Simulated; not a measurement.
The system is TiAu.

```
CELL_PARAMETERS angstrom
3.32226 0.00000 0.00000
0.00000 3.32226 0.00000
0.00000 0.00000 6.10292
ATOMIC_POSITIONS crystal
Au 0.50000 0.00000 0.63966
Au 0.00000 0.50000 0.36034
Ti 0.50000 0.00000 0.13550
Ti 0.00000 0.50000 0.86450
```

Measurements of this composition are mostly on another form, of space group No. 51.

* Program: an electronic-structure code
* Task: single point
* Functional: PBE
* Potentials or basis: built-in PAW
* Cutoff: 420 eV (not typed: the program's choice for these potentials)
* k mesh: 8 × 8 × 5
* Occupations: fermi-dirac, width 0.05 eV
* Spin: no spin polarisation

On this cell: pressure 2.9 GPa; largest force 0.118 eV/Å; band gap on the k mesh none (metal or under the smearing width).

The same run follows on a disturbed copy (atoms moved at random, drawn with an rms of 0.05 Å):

```
Au Ti
1.0
     3.32226    0.00000    0.00000
     0.00000    3.32226    0.00000
     0.00000    0.00000    6.10292
Au Ti
2 2
Direct
  0.50708 0.99446 0.64533
  0.00485 0.49349 0.36454
  0.50359 0.00047 0.13615
  0.00738 0.49366 0.87126
```

Q: What changes?

A: The energy (extrapolated to zero smearing) moves by +0.6 meV/atom; pressure 2.8 GPa; largest force 0.259 eV/Å; band gap on the k mesh none (metal or under the smearing width).

Forces in eV/Å, atoms in the order of the input:
```
Au  -0.017 -0.006 -0.030
Au   0.003  0.099 -0.049
Ti   0.069 -0.185  0.167
Ti  -0.054  0.092 -0.087
```

Stress tensor (GPa, compression positive):
```
2.87 0.00 0.01
0.00 2.87 0.03
0.01 0.03 2.55
```

Time and hardware: of two timed runs behind this (PBE single point; inputs of 4 atoms), the shorter needed 2.9 s of wall time and the longer 15 s, on 2 threads of Arm Neoverse V1. Launch command: `dft run input.yaml --threads 2 --pin off --max-ram 5120MiB --backend cpu --events-out ev --progress --plain --runs-dir out`. The hosts were shared, so the times are rough. The program was a development build.
